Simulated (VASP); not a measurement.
# Si11C12 (a cell with a defect) in VASP: a series of runs

The runs below take Si11C12 (a cell with a defect) through single point, with PBEsol.

All numbers are computed with VASP 6.6.1; they aren't measurements. Logs are shortened: lines on timing, memory, paths and dates and some standing lists are left out, and cuts for length are marked.

## Step 1: The structure

The cell holds a defect, 23 atoms: a = 9.245 Å, b = 6.163 Å, c = 6.163 Å, α = 60.00°, β = 60.00°, γ = 60.00°.

## Step 2: Single point, PBEsol, collinear spin, ferromagnetic start

Contents of INCAR:

```
SYSTEM = Si11C12
PREC = Accurate
ENCUT = 450
EDIFF = 1E-5
ISMEAR = 0
SIGMA = 0.03
LREAL = Auto
LASPH = .True.
NELM = 120
ALGO = Normal
ISIF = 2
LWAVE = .False.
LCHARG = .False.
ISPIN = 2
MAGMOM = 0 0 0 0 0 0 0 0 0 0 0 0.75 0.75 0.75 0 0 0 0 0 0.75 0 0 0
LORBIT = 11
NUPDOWN = 3
GGA = PS
NBANDS = 67
NELECT = 93.0
ISYM = 0
KPAR = 4
```

Contents of KPOINTS:

```
Automatic mesh
0
Gamma
  3 4 4
  0 0 0
```

Contents of POSCAR:

```
Si11C12                                 
1.0
    0.0000000000      6.5370000000      6.5370000000
    4.3580000000      0.0000000000      4.3580000000
    4.3580000000      4.3580000000      0.0000000000
  Si              C             
    11    12
Direct
     0.0018439639697458    0.9979965612098149    0.5002950212974976
     0.0017910721763911    0.4980978851507720    0.0006383656385668
     0.0016816957246531    0.4985638855152474    0.5014850497405799
     0.3313434493720818    0.0005442569572435    0.0023644942322182
     0.3336894944863709    0.9996414003867560    0.5011869306276981
     0.3335949516311539    0.4995069810940725    0.0016809060920721
     0.3337087447833337    0.4991731844639653    0.5012365186759048
     0.6725628032716026    0.9968443383508735    0.9988176467920187
     0.6690695385537814    0.9984652739460366    0.5003606217175200
     0.6689935718992588    0.4982665187671366    0.0008342811909781
     0.6689937322671028    0.4981825811268469    0.5003932709589058
     0.0891327321473978    0.1329894131843245    0.1351350579338208
     0.0907628091435442    0.1322120449412107    0.5988536522272271
     0.0907179986800502    0.5964824229180081    0.1350528981608561
     0.0840674578048526    0.6238911785406763    0.6265620837007309
     0.4224620014115352    0.1210773290773651    0.1228665995990006
     0.4170137393007875    0.1237725303469575    0.6278904049911778
     0.4169177691061369    0.6261178597503578    0.1258901836672995
     0.4189483061276987    0.6232348693031320    0.6252895372660847
     0.7288345566399709    0.1354412123259518    0.1375906187825774
     0.7520254853948258    0.1232075100351082    0.6252281313540251
     0.7519019098132240    0.6232845949419206    0.1254895526015290
     0.7510042162945059    0.6242221676662135    0.6266061727517204
```

Potentials or basis: VASP PAW PBE potentials, release 64 (Si, C).

The run is started by

```bash
> cat potpaw_PBE.64/Si/POTCAR potpaw_PBE.64/C/POTCAR > POTCAR
> mpirun -np 4 vasp_std > vasp.out
```

OUTCAR:

```text
SYSTEM = Si11C12
   PREC = Accurate
   ENCUT = 450
   EDIFF = 1E-5
   ISMEAR = 0
   LREAL = Auto
   LASPH = .True.
   NELM = 120
   ISIF = 2
   ISPIN = 2
   LORBIT = 11
   NUPDOWN = 3
   GGA = PS
   NELECT = 93.0
   ISYM = 0

 ion  position               nearest neighbor table
   1  0.002  0.998  0.500-  12 1.84  13 1.85  15 1.88  21 1.89   4 3.06   8 3.06   7 3.07   9 3.07
                             3 3.08   5 3.08  11 3.08   2 3.08   2 3.08   3 3.09
   2  0.002  0.498  0.001-  12 1.84  14 1.85  15 1.88  22 1.89   4 3.06   8 3.06   7 3.07   6 3.08
                             3 3.08  10 3.08  11 3.08   1 3.08   1 3.08   3 3.09
   3  0.002  0.499  0.501-  13 1.85  14 1.85  15 1.88  23 1.89   7 3.07   5 3.07   6 3.07   1 3.08
                             2 3.08  10 3.08   9 3.08  11 3.08   2 3.09   1 3.09
   4  0.331  0.001  0.002-  12 1.83  18 1.88  17 1.88  16 1.90   2 3.06   1 3.06   6 3.08   5 3.08
                             7 3.08   7 3.08   5 3.08   6 3.08   9 3.11  10 3.11   8 3.13
   5  0.334  1.000  0.501-  13 1.84  17 1.89  19 1.89  16 1.90   3 3.07   1 3.08   7 3.08   6 3.08
                             4 3.08   4 3.08   6 3.08   7 3.08   9 3.09  11 3.10   8 3.11
   6  0.334  0.500  0.002-  14 1.84  18 1.89  19 1.89  16 1.90   3 3.07   2 3.08   7 3.08   5 3.08
                             4 3.08   5 3.08   4 3.08   7 3.08  10 3.09  11 3.10   8 3.12
   7  0.334  0.499  0.501-  15 1.88  18 1.89  17 1.89  19 1.89   3 3.07   1 3.07   2 3.07   6 3.08
                             5 3.08   4 3.08   4 3.08   5 3.08   6 3.08  10 3.09   9 3.09  11 3.09
   8  0.673  0.997  0.999-  20 1.83  22 1.88  21 1.88  16 1.89   1 3.06   2 3.06   9 3.08  10 3.08
                            11 3.08  11 3.08  10 3.08   9 3.08   5 3.11   6 3.12   4 3.13
   9  0.669  0.998  0.500-  20 1.83  21 1.88  23 1.88  17 1.90   1 3.07   3 3.08  10 3.08  11 3.08
                             8 3.08   8 3.08  11 3.08  10 3.08   7 3.09   5 3.09   4 3.11
  10  0.669  0.498  0.001-  20 1.83  22 1.88  23 1.88  18 1.90   2 3.08   3 3.08  11 3.08   9 3.08
                             8 3.08   8 3.08   9 3.08  11 3.08   7 3.09   6 3.09   4 3.11
  11  0.669  0.498  0.500-  22 1.89  21 1.89  19 1.89  23 1.89   2 3.08  10 3.08   9 3.08   1 3.08
                             3 3.08   8 3.08   8 3.08   9 3.08  10 3.08   7 3.09   6 3.10   5 3.10
  12  0.089  0.133  0.135-   4 1.83   2 1.84   1 1.84
  13  0.091  0.132  0.599-   5 1.84   1 1.85   3 1.85
  14  0.091  0.596  0.135-   6 1.84   2 1.85   3 1.85
  15  0.084  0.624  0.627-   3 1.88   2 1.88   1 1.88   7 1.88
  16  0.422  0.121  0.123-   8 1.89   4 1.90   5 1.90   6 1.90
  17  0.417  0.124  0.628-   4 1.88   7 1.89   5 1.89   9 1.90
  18  0.417  0.626  0.126-   4 1.88   7 1.89   6 1.89  10 1.90
  19  0.419  0.623  0.625-  11 1.89   7 1.89   6 1.89   5 1.89
  20  0.729  0.135  0.138-   8 1.83   9 1.83  10 1.83
  21  0.752  0.123  0.625-   8 1.88   9 1.88   1 1.89  11 1.89
  22  0.752  0.623  0.125-   8 1.88  10 1.88   2 1.89  11 1.89
  23  0.751  0.624  0.627-  10 1.88   9 1.88  11 1.89   3 1.89

IMPORTANT INFORMATION: All symmetrisations will be switched off!
NOSYMM: (Re-)initialisation of all symmetry stuff for point group C_1.

----------------------------------------------------------------------------------------

                                     Primitive cell

  volume of cell :     248.3036

  direct lattice vectors                    reciprocal lattice vectors
     0.000000000  6.537000000  6.537000000    -0.076487685  0.076487685  0.076487685
     4.358000000  0.000000000  4.358000000     0.114731528 -0.114731528  0.114731528
     4.358000000  4.358000000  0.000000000     0.114731528  0.114731528 -0.114731528

  length of vectors
     9.244714057  6.163142705  6.163142705     0.132480557  0.198720836  0.198720836

  position of ions in fractional coordinates (direct lattice)
     0.001843964  0.997996561  0.500295021
     0.001791072  0.498097885  0.000638366
     0.001681696  0.498563886  0.501485050
     0.331343449  0.000544257  0.002364494
     0.333689494  0.999641400  0.501186931
     0.333594952  0.499506981  0.001680906
[... 15 lines left out ...]
     0.751901910  0.623284595  0.125489553
     0.751004216  0.624222168  0.626606173

  ion indices of the primitive-cell ions
   primitive index   ion index
                 1           1
                 2           2
                 3           3
                 4           4
                 5           5
                 6           6
[... 15 lines left out ...]
                22          22
                23          23

----------------------------------------------------------------------------------------

 KPOINTS: Automatic mesh

Automatic generation of k-mesh.
 Grid dimensions read from file:
 generate k-points for:    3    4    4

 Generating k-lattice:

  Cartesian coordinates                     Fractional coordinates (reciprocal lattice)
    -0.025495895  0.025495895  0.025495895     0.333333333  0.000000000  0.000000000
     0.028682882 -0.028682882  0.028682882     0.000000000  0.250000000  0.000000000
     0.028682882  0.028682882 -0.028682882     0.000000000  0.000000000  0.250000000

  Length of vectors
     0.044160186  0.049680209  0.049680209

[... 62 lines left out ...]
   ions per type =              11  12
   NGX,Y,Z   is equivalent  to a cutoff of  11.51, 12.95, 12.95 a.u.
   NGXF,Y,Z  is equivalent  to a cutoff of  23.02, 25.90, 25.90 a.u.
 SYSTEM =  Si11C12
   PREC   = accura    normal or accurate (medium, high low for compatibility)
   ISTART =      0    job   : 0-new  1-cont  2-samecut
   ICHARG =      2    charge: 1-file 2-atom 10-const
   ISPIN  =      2    spin polarized calculation?
   LNONCOLLINEAR =      F non collinear calculations
   LSORBIT =      F    spin-orbit coupling
   LASPH  =      T    aspherical Exc in radial PAW
   ENCUT  =  450.0 eV  33.07 Ry    5.75 a.u.  15.99 10.66 10.66*2*pi/ulx,y,z
   NELM   =    120;   NELMIN=  2; NELMDL= -5     # of ELM steps
   EDIFF  = 0.1E-04   stopping-criterion for ELM
   LREAL  =      T    real-space projection
   EDIFFG = 0.1E-03   stopping-criterion for IOM
   NSW    =      0    number of steps for IOM
   IBRION =     -1    ionic relax: 0-MD 1-quasi-New 2-CG
   NFREE  =      0    steps in history (QN), initial steepest desc. (CG)
   ISIF   =      2    stress and relaxation
   ISYM   =      0    0-nonsym 1-usesym 2-fastsym
   POTIM  = 0.5000    time-step for ionic-motion
   TEBEG  =    0.0;   TEEND  =   0.0 temperature during run
   PSTRESS=    0.0 pullay stress
   NELECT =      93.0000    total number of electrons
   NUPDOWN=       3.0000    fix difference up-down
   EMIN   =  10.00;   EMAX   =-10.00  energy-range for DOS
   EFERMI =   0.00;   METHOD = LEGACY
   ISMEAR =     0;   SIGMA  =   0.03  broadening in eV -4-tet -1-fermi 0-gaus
   EFERMI_NEDOS =   21; number of points for ismear=-14 and -15
   IALGO  =     38    algorithm
   IMIX   =      4    mixing-type and parameters
     AMIX     =   0.40;   BMIX     =  1.00
     AMIX_MAG =   1.60;   BMIX_MAG =  1.00
  volume/ion in A,a.u.               =      10.80        72.85
  Fermi-wavevector in a.u.,A,eV,Ry     =   1.180071  2.230011 18.947035  1.392568
  Thomas-Fermi vector in A             =   2.316370
   LORBIT       =     11    0 simple, 1 ext, 2 COOP (PROOUT), +10 PAW based schemes
   GGA     = PS    functional components
   LHFCALC =     F    Hartree Fock is set to
   AEXX    =    0.0000 exact exchange contribution
   IVDW    =     0    specifies the selected vdW correction
   LEPSILON=     F    determine dielectric tensor
   LRPA    =     F    only Hartree local field effects (RPA)
 spin polarized calculation
 Gauss-broadening in eV      SIGMA  =   0.03
  energy-cutoff  :      450.00
  volume of cell :      248.30
 maximum number of plane-waves:      5443
   NGX = 31   NGY = 21   NGZ = 21

 number of electron      93.0000004 magnetization       3.0000000

 Free energy of the ion-electron system (eV)
  ---------------------------------------------------
  ext. energy  EPLUGINS =         0.00000000
  ---------------------------------------------------
  free energy    TOTEN  =      -169.39509475 eV

  energy without entropy =     -169.39448049  energy(sigma->0) =     -169.39478762

 E-fermi :   7.2060     XC(G=0): -11.2609

 val. band max:        8.3439504178   @ k =   0.0000   0.0000   0.0000
 cond. band min:       7.5655297383   @ k =  -0.3333   0.5000   0.2500
 fundamental gap:     -0.7784206795
 Fermi energy:         8.5255277357

 spin component 1

 k-point     1 :       0.0000    0.0000    0.0000
  band No.  band energies     occupation
      1      -8.1838      1.00000
      2      -6.2320      1.00000
      3      -5.9777      1.00000
      4      -4.6981      1.00000
      5      -4.6809      1.00000
      6      -4.5452      1.00000
[... 1453 lines left out ...]
     57      12.8635      0.00000
     58      13.0692      0.00000

 [... further k-points ...]

 spin component 2

 k-point     1 :       0.0000    0.0000    0.0000
  band No.  band energies     occupation
      1      -8.0737      1.00000
      2      -6.1373      1.00000
      3      -5.7718      1.00000
      4      -4.6023      1.00000
      5      -4.6005      1.00000
      6      -4.4363      1.00000
[... 1453 lines left out ...]
     57      12.9768      0.00000
     58      13.1618      0.00000

 [... further k-points ...]

 [bands above 58 left out]

------------------------ aborting loop because EDIFF is reached ----------------------------------------

  FORCE on cell =-STRESS in cart. coord.  units (eV):
  Direction    XX          YY          ZZ          XY          YZ          ZX
  --------------------------------------------------------------------------------------
  -------------------------------------------------------------------------------------
  Total       13.2142609     12.9837867     12.9938426     -0.2140705      0.0214537     -0.2179361
  in kB       85.2649474     83.7778137     83.8426995     -1.3812887      0.1384300     -1.4062312
  external PRESSURE =      84.2951536 kB  Pullay stress =       0.0000000 kB

 VOLUME and BASIS-vectors are now :
 -----------------------------------------------------------------------------
  energy-cutoff  :      450.00
  volume of cell :      248.30
      direct lattice vectors                 reciprocal lattice vectors
     0.000000000  6.537000000  6.537000000    -0.076487685  0.076487685  0.076487685
     4.358000000  0.000000000  4.358000000     0.114731528 -0.114731528  0.114731528
     4.358000000  4.358000000  0.000000000     0.114731528  0.114731528 -0.114731528

 POSITION                                       TOTAL-FORCE (eV/Angst)
 -----------------------------------------------------------------------------------
      6.52955      2.19234      4.36132        -0.000645     -0.002168      0.021920
      2.17349      0.01449      2.18242         0.000436      0.012921      0.000406
      4.35821      2.19647      2.18373        -0.040947     -0.008745      0.003542
      0.01268      2.17630      2.16836         0.021830     -0.002535     -0.003536
      6.54061      4.36550      6.53777         0.011572     -0.019698     -0.010228
      2.18418      2.18804      4.35756         0.003681     -0.000257     -0.029804
[... 15 lines left out ...]
      3.26316      5.46207      7.63146         0.005935     -0.005171      0.007727
      5.45111      7.64006      7.62967        -0.002532     -0.011064     -0.010562
 -----------------------------------------------------------------------------------
    total drift:                               -0.012657     -0.000207      0.004311

  FREE ENERGIE OF THE ION-ELECTRON SYSTEM (eV)
  ---------------------------------------------------
  free  energy   TOTEN  =      -169.3950947525 eV

  energy  without entropy=     -169.3944804887  energy(sigma->0) =     -169.39478762

 total charge

# of ion       s       p       d       tot
------------------------------------------
    1        0.714   1.004   0.000   1.718
    2        0.714   1.004   0.000   1.718
    3        0.714   1.000   0.000   1.714
    4        0.716   0.996   0.000   1.713
    5        0.714   0.989   0.000   1.703
    6        0.714   0.989   0.000   1.703
[... 15 lines left out ...]
   22        0.838   1.713   0.000   2.551
   23        0.837   1.709   0.000   2.546
--------------------------------------------------
tot         18.020  31.027   0.000  49.047

 magnetization (x)

# of ion       s       p       d       tot
------------------------------------------
    1       -0.004  -0.006   0.000  -0.010
    2       -0.004  -0.006   0.000  -0.010
    3       -0.004  -0.008   0.000  -0.012
    4       -0.000   0.006   0.000   0.006
    5       -0.002  -0.003   0.000  -0.006
    6       -0.002  -0.003   0.000  -0.006
[... 15 lines left out ...]
   22        0.001   0.010   0.000   0.010
   23        0.000   0.007   0.000   0.007
--------------------------------------------------
tot          0.089   1.409   0.000   1.498
```

Run time: 5.2 min. Hardware: 4 MPI ranks of Intel Xeon Platinum 8488C (Sapphire Rapids), shared host; peak memory 0.74 GiB.

What came out:

| Item | Value |
| --- | --- |
| Free energy | -169.3951 eV |
| Largest force | 0.056 eV/Å |
| Net moment | 3.00 μB per cell |
| Site moments | Si -0.01, +0.01, -0.00; C +0.35, +0.01, +0.09, +0.03, +0.31 μB |
| Valence electrons inside the program's atomic spheres | Si 1.72, 1.71, 1.70, 1.69; C 2.48, 2.47, 2.55, 2.53, 2.54, 2.49 |

Forces in eV/Å, atoms in the order of the input:
```
Si  -0.001 -0.002  0.022
Si   0.000  0.013  0.000
Si  -0.041 -0.009  0.004
Si   0.022 -0.003 -0.004
Si   0.012 -0.020 -0.010
Si   0.004  0.000 -0.030
Si   0.007  0.003 -0.004
Si  -0.001 -0.039 -0.040
Si   0.023  0.017 -0.001
Si   0.019 -0.006  0.014
Si   0.001 -0.001 -0.004
C   -0.038 -0.022 -0.032
C    0.018  0.013 -0.008
C    0.010 -0.019  0.012
C   -0.015  0.008  0.019
C   -0.004  0.024  0.026
C   -0.008  0.007  0.020
C   -0.018  0.023  0.005
C   -0.006  0.007  0.006
C   -0.005  0.017  0.021
C    0.018  0.005 -0.014
C    0.006 -0.005  0.008
C   -0.003 -0.011 -0.011
```

Caveat: the cell is charged against a uniform background, so pressure and absolute levels hang on convention; the cutoff is under 1.25 times the usual one of these potentials, so pressure, stress and relaxed cells hold a basis-set (Pulay) error; the PAW data sets were made with another functional, which shifts forces and pressure a little; the total moment is fixed, so each spin has its own Fermi level.

[end of part 1 of 2]
